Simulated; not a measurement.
Crystal: TaN.

```xyz
2
Lattice="0.0000 2.2113 2.2113 2.2113 0.0000 2.2113 2.2113 2.2113 0.0000" Properties=species:S:1:pos:R:3 pbc="T T T"
Ta    2.2113    2.2113    2.2113
N     0.0000    0.0000    0.0000
```

The cell comes from a database or a generator and needn't be the stable form of this composition.

Base run:

| Property | Result |
| --- | --- |
| Program | unnamed code |
| Functional | PBEsol |
| Potentials or basis | all-electron LAPW, scalar-relativistic |
| Cutoff | 355 eV (chosen from the basis error) |
| Basis error allowed | 0.001 eV/atom |
| k mesh | 10 × 10 × 10 |
| Occupations | fermi-dirac, width 0.05 eV |
| Spin | no spin polarisation |

Its results: pressure -10.7 GPa.

**Question.** The run is repeated on the same cell with these changes: functional from PBEsol to r2SCAN. What comes out?

**Answer.** Pressure -6.1 GPa.

Wall times with 2 atoms in the input: PBEsol single point, 13 s; r2SCAN band structure, 21 s. They ran on one thread of Arm Neoverse V1. This isn't a like-for-like benchmark. The hosts were shared with other jobs. The program was a development build.
